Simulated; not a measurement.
# La3In (database structure): how the settings move a single-point run

Aim: see which settings change the result for La3In (database structure), by how much, and at what cost.

The COD entry's cell or inner coordinates are ideal or old and differ from later refinements, so a difference from it is no clean test against experiment.

Program: an electronic-structure code. Level of theory: reference: DFT PBE, plane waves, PAW, scalar-relativistic, no spin polarisation. These are calculated values, not measurements.

1 further run of the same task is left out (set aside as unsound or not needed).

## Step 1: The starting structure

The structure is cubic, space group Pm-3m (No. 221). The conventional cell has a = 5.044 Å, b = 5.044 Å, c = 5.044 Å, α = 90.00°, β = 90.00°, γ = 90.00°. La (site symmetry 4/mmm) is surrounded by 8 La at 3.57 Å and 4 In at 3.57 Å. Around In (site symmetry m-3m) lie 12 La at 3.57 Å.

Coordinates:

```cif
data_structure
_symmetry_space_group_name_H-M 'Pm-3m'
_symmetry_Int_Tables_number 221
_cell_length_a 5.0436
_cell_length_b 5.0436
_cell_length_c 5.0436
_cell_angle_alpha 90.000
_cell_angle_beta 90.000
_cell_angle_gamma 90.000
_cell_volume 128.30
loop_
_atom_site_label
_atom_site_type_symbol
_atom_site_symmetry_multiplicity
_atom_site_Wyckoff_symbol
_atom_site_fract_x
_atom_site_fract_y
_atom_site_fract_z
_atom_site_occupancy
La1 La 3 c 0.00000 0.50000 0.50000 1
In1 In 1 a 0.00000 0.00000 0.00000 1
```

## Step 2: Reference

input.yaml

```yaml
crystal:
  lattice:
    - [5.043626, 0.0, 0.0]
    - [0.0, 5.043626, 0.0]
    - [0.0, 0.0, 5.043626]
  atoms:
    - { symbol: La, position: [0.0, 0.5, 0.5] }
    - { symbol: La, position: [0.5, 0.0, 0.5] }
    - { symbol: La, position: [0.5, 0.5, 0.0] }
    - { symbol: In, position: [0.0, 0.0, 0.0] }
  symmetry: { tolerance: 0.0003 }
kpoints:
  mp_grid: { grid: [4, 4, 4], shift: [0, 0, 0] }
magnetization:
  spin_polarized: false
scf:
  occupations: { method: fermi_dirac }
hamiltonian:
  pseudopotentials: { kind: paw }
  xc: pbe
basis:
  ecutwfc: 420
output:
  forces: true
  stress: true
  eigenvalues: true
```

Run with:

```bash
$ dft run input.yaml --threads 1 --pin off --max-ram 2560MiB --backend cpu --events-out ev --progress --plain --runs-dir out
```

Log (excerpt; [...] marks lines left out):

```text
Warning: RAYON_NUM_THREADS=1 ignored (pool sized by the plan → 1); use --threads N
[...]
Pseudopotentials: kind: paw
Pseudopotential: La, paw, valence charge 11, recommended cutoff 420 eV (normal), La.paw
Pseudopotential: In, paw, valence charge 13, recommended cutoff 420 eV (normal), In.paw
Functional definition: PBE
[...]
Crystal: 4 atoms, lattice volume = 128.301 Å³
Basis set: ecut = 420 eV, 2517 PW (Γ), exchange–correlation on 72×72×72 points (8 copies of the dense FFT grid, shifted against one another)
Bands: 28, of which v1, the nominal top of the filled ones, is band 23 counted from 1 (22 counted from 0)
Symmetry: 48 space group operations
Space group: Pm-3m (ITA 221), of the structure as read, at distance tolerance 1.5e-3 Å
k-points: 10 of 64
[...]
SCF iter   1: F=—  HF=-24349.411108 eV  |F-HF|=—  |Δ(HF+E_count)|=         —  Δρ=3.74e-3  dr2=4.30e-2  ethr=1.77e-3  ⟨swp⟩=5.6  Hψ=1275  notcnv=0
[...]
SCF iter   6: F=-24349.399784 eV  HF=-24349.399784 eV  |F-HF|=7.28e-10  |Δ(HF+E_count)|=   3.89e-7  Δρ=9.37e-6  dr2=7.99e-8  ethr=2.17e-10  ⟨swp⟩=7.4  Hψ=1501  notcnv=0
[...]
SCF converged after 6 iterations
Free energy (F): -24349.399784 eV
[...]
E sigma→0 (E₀):  -24349.295790 eV
Entropy (-TS):   -0.207987 eV (-51.997 meV/atom)
Fermi energy:    11.646874 eV
[...]
--- Forces (eV/Å), atoms counted from 1 ---
  atom   1  La     0.00000000    -0.00000000     0.00000000
  atom   2  La    -0.00000000    -0.00000000    -0.00000000
  atom   3  La     0.00000000    -0.00000000     0.00000000
  atom   4  In    -0.00000000     0.00000000    -0.00000000
[...]
--- Stress (GPa, compression-positive) ---
        0.918235      -0.000000       0.000000
        0.000000       0.918235       0.000000
        0.000000       0.000000       0.918235
  P = ⅓ Tr σ = 0.9182 GPa (9.182 kbar)
--- Band table (eV; the first three rows and the last of 10) ---
[...]
```

It took 2.4 s on 1 thread of Arm Neoverse V2, shared host; peak memory 0.37 GiB.

## Step 3: Variant: lower_state_search light

input.yaml, as its differences from that of step 2:

```diff
@@ -17,2 +17,3 @@
   occupations: { method: fermi_dirac }
+  lower_state_search: light
 hamiltonian:
```

Run with:

```bash
$ dft run input.yaml --threads 1 --pin off --max-ram 2560MiB --backend cpu --events-out ev --progress --plain --runs-dir out
```

Log (excerpt; [...] marks lines left out):

```text
Warning: RAYON_NUM_THREADS=1 ignored (pool sized by the plan → 1); use --threads N
[...]
Pseudopotentials: kind: paw
Pseudopotential: La, paw, valence charge 11, recommended cutoff 420 eV (normal), La.paw
Pseudopotential: In, paw, valence charge 13, recommended cutoff 420 eV (normal), In.paw
Functional definition: PBE
[...]
Crystal: 4 atoms, lattice volume = 128.301 Å³
Basis set: ecut = 420 eV, 2517 PW (Γ), exchange–correlation on 72×72×72 points (8 copies of the dense FFT grid, shifted against one another)
Bands: 28, of which v1, the nominal top of the filled ones, is band 23 counted from 1 (22 counted from 0)
Symmetry: 48 space group operations
Space group: Pm-3m (ITA 221), of the structure as read, at distance tolerance 1.5e-3 Å
k-points: 10 of 64
[...]
SCF iter   1: F=—  HF=-24349.411108 eV  |F-HF|=—  |Δ(HF+E_count)|=         —  Δρ=3.74e-3  dr2=4.30e-2  ethr=1.77e-3  ⟨swp⟩=5.6  Hψ=1275  notcnv=0
[...]
SCF iter   6: F=-24349.399784 eV  HF=-24349.399784 eV  |F-HF|=7.28e-10  |Δ(HF+E_count)|=   3.89e-7  Δρ=9.37e-6  dr2=7.99e-8  ethr=2.17e-10  ⟨swp⟩=7.4  Hψ=1501  notcnv=0
[...]
SCF converged after 6 iterations
Free energy (F): -24349.399784 eV
[...]
E sigma→0 (E₀):  -24349.295790 eV
Entropy (-TS):   -0.207987 eV (-51.997 meV/atom)
Fermi energy:    11.646874 eV
[...]
--- Forces (eV/Å), atoms counted from 1 ---
  atom   1  La     0.00000000    -0.00000000     0.00000000
  atom   2  La    -0.00000000    -0.00000000    -0.00000000
  atom   3  La     0.00000000    -0.00000000     0.00000000
  atom   4  In    -0.00000000     0.00000000    -0.00000000
[...]
--- Stress (GPa, compression-positive) ---
        0.918235      -0.000000       0.000000
        0.000000       0.918235       0.000000
        0.000000       0.000000       0.918235
  P = ⅓ Tr σ = 0.9182 GPa (9.182 kbar)
--- Band table (eV; the first three rows and the last of 10) ---
[...]
```

Run time: 2.4 s. Hardware: 1 thread of Arm Neoverse V2, shared host; peak memory 0.37 GiB.

The changed input (search for lower states) leaves the energy the same to the digits printed.

## Step 4: Variant: mp_grid.grid [5, 5, 5]

input.yaml, as its differences from that of step 2:

```diff
@@ -12,3 +12,3 @@
 kpoints:
-  mp_grid: { grid: [4, 4, 4], shift: [0, 0, 0] }
+  mp_grid: { grid: [5, 5, 5], shift: [0, 0, 0] }
 magnetization:
```

Run with:

```bash
$ dft run input.yaml --threads 1 --pin off --max-ram 2560MiB --backend cpu --events-out ev --progress --plain --runs-dir out
```

Log (excerpt; [...] marks lines left out):

```text
Warning: RAYON_NUM_THREADS=1 ignored (pool sized by the plan → 1); use --threads N
[...]
Pseudopotentials: kind: paw
Pseudopotential: La, paw, valence charge 11, recommended cutoff 420 eV (normal), La.paw
Pseudopotential: In, paw, valence charge 13, recommended cutoff 420 eV (normal), In.paw
Functional definition: PBE
[...]
Crystal: 4 atoms, lattice volume = 128.301 Å³
Basis set: ecut = 420 eV, 2517 PW (Γ), exchange–correlation on 72×72×72 points (8 copies of the dense FFT grid, shifted against one another)
Bands: 28, of which v1, the nominal top of the filled ones, is band 23 counted from 1 (22 counted from 0)
Symmetry: 48 space group operations
Space group: Pm-3m (ITA 221), of the structure as read, at distance tolerance 1.5e-3 Å
k-points: 10 of 125
[...]
SCF iter   1: F=—  HF=-24349.448135 eV  |F-HF|=—  |Δ(HF+E_count)|=         —  Δρ=4.71e-3  dr2=7.01e-2  ethr=1.77e-3  ⟨swp⟩=5.3  Hψ=1281  notcnv=0
[...]
SCF iter   7: F=-24349.430490 eV  HF=-24349.430490 eV  |F-HF|=2.98e-10  |Δ(HF+E_count)|=   2.69e-8  Δρ=1.98e-6  dr2=4.92e-9  ethr=2.17e-10  ⟨swp⟩=8.3  Hψ=1251  notcnv=0
[...]
SCF converged after 7 iterations
Free energy (F): -24349.430490 eV
[...]
E sigma→0 (E₀):  -24349.344584 eV
Entropy (-TS):   -0.171812 eV (-42.953 meV/atom)
Fermi energy:    11.657196 eV
[...]
--- Forces (eV/Å), atoms counted from 1 ---
  atom   1  La     0.00000000    -0.00000000    -0.00000000
  atom   2  La    -0.00000000    -0.00000000    -0.00000000
  atom   3  La     0.00000000    -0.00000000     0.00000000
  atom   4  In     0.00000000    -0.00000000    -0.00000000
[...]
--- Stress (GPa, compression-positive) ---
        0.872432       0.000000       0.000000
        0.000000       0.872432       0.000000
        0.000000       0.000000       0.872432
  P = ⅓ Tr σ = 0.8724 GPa (8.724 kbar)
--- Band table (eV; the first three rows and the last of 10) ---
[...]
```

Run time: 2.5 s. Hardware: 1 thread of Arm Neoverse V2, shared host; peak memory 0.37 GiB.

Changing the k-point mesh moves the energy by -7.7 meV/atom. The energy is not variational in the mesh, so the sign tells nothing.

## Step 5: Changed: xc revpbe

input.yaml, as its differences from that of step 2:

```diff
@@ -19,3 +19,3 @@
   pseudopotentials: { kind: paw }
-  xc: pbe
+  xc: revpbe
 basis:
```

Run with:

```bash
$ dft run input.yaml --threads 1 --pin off --max-ram 2560MiB --backend cpu --events-out ev --progress --plain --runs-dir out
```

Log (excerpt; [...] marks lines left out):

```text
Warning: RAYON_NUM_THREADS=1 ignored (pool sized by the plan → 1); use --threads N
[...]
Pseudopotentials: kind: paw
Pseudopotential: La, paw, valence charge 11, recommended cutoff 420 eV (normal), La.paw
Pseudopotential: In, paw, valence charge 13, recommended cutoff 420 eV (normal), In.paw
Functional definition: revPBE
[...]
Crystal: 4 atoms, lattice volume = 128.301 Å³
Basis set: ecut = 420 eV, 2517 PW (Γ), exchange–correlation on 72×72×72 points (8 copies of the dense FFT grid, shifted against one another)
Bands: 28, of which v1, the nominal top of the filled ones, is band 23 counted from 1 (22 counted from 0)
Symmetry: 48 space group operations
Space group: Pm-3m (ITA 221), of the structure as read, at distance tolerance 1.5e-3 Å
k-points: 10 of 64
[...]
SCF iter   1: F=—  HF=-24375.946970 eV  |F-HF|=—  |Δ(HF+E_count)|=         —  Δρ=4.05e-3  dr2=4.76e-2  ethr=1.77e-3  ⟨swp⟩=5.6  Hψ=1239  notcnv=0
[...]
SCF iter   7: F=-24375.934899 eV  HF=-24375.934899 eV  |F-HF|=6.62e-10  |Δ(HF+E_count)|=   2.23e-8  Δρ=1.49e-6  dr2=2.30e-9  ethr=1.22e-10  ⟨swp⟩=2.0  Hψ=1025  notcnv=0
[...]
SCF converged after 7 iterations
Free energy (F): -24375.934899 eV
[...]
E sigma→0 (E₀):  -24375.831077 eV
Entropy (-TS):   -0.207644 eV (-51.911 meV/atom)
Fermi energy:    11.716657 eV
[...]
--- Forces (eV/Å), atoms counted from 1 ---
  atom   1  La     0.00000000    -0.00000000    -0.00000000
  atom   2  La     0.00000000    -0.00000000     0.00000000
  atom   3  La     0.00000000     0.00000000    -0.00000000
  atom   4  In    -0.00000000     0.00000000     0.00000000
[...]
--- Stress (GPa, compression-positive) ---
        2.032166       0.000000       0.000000
        0.000000       2.032166       0.000000
        0.000000       0.000000       2.032166
  P = ⅓ Tr σ = 2.0322 GPa (20.322 kbar)
--- Band table (eV; the first three rows and the last of 10) ---
[...]
```

Wall time 2.8 s (1 thread of Arm Neoverse V2, shared host); peak memory 0.37 GiB.

After a change of functional the difference of the totals has no physical meaning; the pressure goes from 0.9 to 2.0 GPa. At this fixed cell a higher pressure means that this functional prefers a larger volume than the reference.

## Step 6: All runs together

| run | ending | energy change | pressure (GPa) | gap (eV) | force (eV/Å) | cycles | time |
| --- | --- | --- | --- | --- | --- | --- | --- |
| reference | converged | 0 | 0.9 | 0.00 | 0.00 | 6 | 2.4 s |
| 1: lower_state_search light | converged | 0.0 meV/atom | 0.9 | 0.00 | 0.00 | 6 | 2.4 s |
| 2: mp_grid.grid [5, 5, 5] | converged | -7.7 meV/atom | 0.9 | 0.00 | 0.00 | 7 | 2.5 s |
| 3: xc revpbe | converged | not comparable | 2.0 | 0.00 | 0.00 | 7 | 2.8 s |

Residual by cycle in the longest SCF loop of each run; runs are numbered as in the table. The quantity is the density residual dr2, in eV.

| cycle | reference | run 1 | run 2 | run 3 |
| --- | --- | --- | --- | --- |
| 1 | 0.043 | 0.043 | 0.0701 | 0.0476 |
| 2 | 0.0175 | 0.0175 | 0.0318 | 0.0186 |
| 3 | 5.5e-4 | 5.5e-4 | 6.1e-4 | 7.5e-4 |
| 4 | 7.4e-5 | 7.4e-5 | 1.0e-4 | 1.1e-4 |
| 5 | 2.6e-6 | 2.6e-6 | 3.1e-6 | 2.7e-6 |
| 6 | 8.0e-8 | 8.0e-8 | 1.1e-7 | 5.6e-8 |
| 7 | - | - | 4.9e-9 | 2.3e-9 |

Of the converged runs whose energies compare with the reference's, «mp_grid.grid [5, 5, 5]» moves the energy most (-7.7 meV/atom) and «lower_state_search light» least (0.0 meV/atom). The pressure spans 0.9 to 2.0 GPa over the reference and the converged variants.

The reference has limits of its own: its mesh is coarse for a cell with so small a gap or none.
